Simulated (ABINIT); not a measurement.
Crystal: ScB2.

```xyz
3
Lattice="3.1500 0.0000 0.0000 -1.5750 2.7280 0.0000 0.0000 0.0000 3.5200" Properties=species:S:1:pos:R:3 pbc="T T T"
Sc    0.0000    0.0000    0.0000
B     1.5750    0.9093    1.7600
B     0.0000    1.8187    1.7600
```

| Quantity | Value |
| --- | --- |
| Program | ABINIT 10.8.3 (patched build) |
| Task | relaxation of cell and atoms |
| Functional | PBEsol |
| Potentials or basis | JTH PAW PBE v2.0 |
| Cutoff | 408 eV |
| k mesh | 8 × 8 × 6 |
| Occupations | fermi-dirac, width 0.05 eV |
| Spin | no spin polarisation |

At the start: pressure -4.5 GPa; volume 10.08 Å³/atom.

Task: How do energy, volume and symmetry change on relaxing?

Result: Over 5 steps the energy falls by 3.4 meV/atom and the volume is 9.85 Å³/atom (-2.3 %); space group P6/mmm (No. 191, to 0.05 Å).

The path:
| step | energy change (eV) | largest force (eV/Å) | pressure (GPa) | volume (Å³) |
| --- | --- | --- | --- | --- |
| 1 | 0.0000 | 0.0000 | -4.52 | 30.25 |
| 2 | -0.0084 | 0.0000 | -1.89 | 29.83 |
| 3 | -0.0101 | 0.0000 | 0.03 | 29.54 |
| 4 | -0.0101 | 0.0000 | 0.00 | 29.54 |
| 5 | -0.0101 | 0.0000 | 0.00 | 29.54 |

Final structure:
```xyz
3
Lattice="3.1262 0.0000 0.0000 -1.5631 2.7073 0.0000 0.0000 0.0000 3.4906" Properties=species:S:1:pos:R:3 pbc="T T T"
Sc    0.0000    0.0000    0.0000
B     1.5631    0.9024    1.7453
B     0.0000    1.8049    1.7453
```

Caveat: the PAW data sets were made with another functional, which shifts forces and pressure a little; the atomic spheres overlap.

Cost: the PBEsol cell relaxation behind this (3 atoms in its input) took 85 s of wall time on one thread of Arm Neoverse V1. Command: `abinit run.abi > log 2>&1`. The host was shared with other jobs.
